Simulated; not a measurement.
TaO$_{2}$: rigid cleavage

These are results of an electronic-structure code, DFT PBEsol, scalar-relativistic, plane waves, PAW, not measurements. The runs took a 420 eV cutoff, a Γ-centred 10×16×5 mesh and Gaussian smearing (0.15 eV). Spin–orbit coupling is left out, which can shift energies with elements as heavy as these. No spin polarisation. Energies are free energies at this smearing, counted from the undisturbed cell; pressure is positive in compression.

The undisturbed cell (relaxed at this level; it needn't be the usual structure):

```
Ta O
1.0
     0.00000   -4.95094    0.00000
     0.00000    0.00000   -2.85082
     9.90189    0.00000    0.00000
Ta O
4 8
Direct
  0.00000 0.50000 0.69665
  0.00000 0.50000 0.19665
  0.50000 0.00000 0.94665
  0.50000 0.00000 0.44665
  0.71344 0.50000 0.05337
  0.71344 0.50000 0.55337
  0.28656 0.50000 0.83993
  0.28656 0.50000 0.33993
  0.78656 0.00000 0.80337
  0.78656 0.00000 0.30337
  0.21344 0.00000 0.08993
  0.21344 0.00000 0.58993
```

The cut lies on the cell's a–b face, a (1 0 0) plane (indices in the standard cell, whose axes needn't be the Cartesian ones shown) of area 14.11 Å², between layers 1.06 Å apart. Vector c is lengthened by d along the normal with the atoms' Cartesian places fixed: one unrelaxed cut a cell. The cell is metallic on the mesh throughout.

| d (Å) | energy (J/m²) |
| --- | --- |
| 0.00 | 0.00 |
| 0.50 | 1.84 |
| 1.00 | 4.78 |
| 3.00 | 9.26 |

**Question.** Predict the traction dE/dd (GPa) at each point.

**Answer.**
```
d (Å) traction dE/dd (GPa)
 0.00                   0.1
 0.50                  58.8
 1.00                  53.4
 3.00                   4.1
```

Run times: 4 of the runs behind this (PBEsol single point; inputs of 12 atoms) needed 54 s to 3.2 min of wall time each, on 2 threads of Arm Neoverse V2. Launch command: `dft run input.yaml --threads 2 --pin off --max-ram 5120MiB --backend cpu --events-out ev --progress --plain --runs-dir out`. The hosts were shared, and the program was a development build.
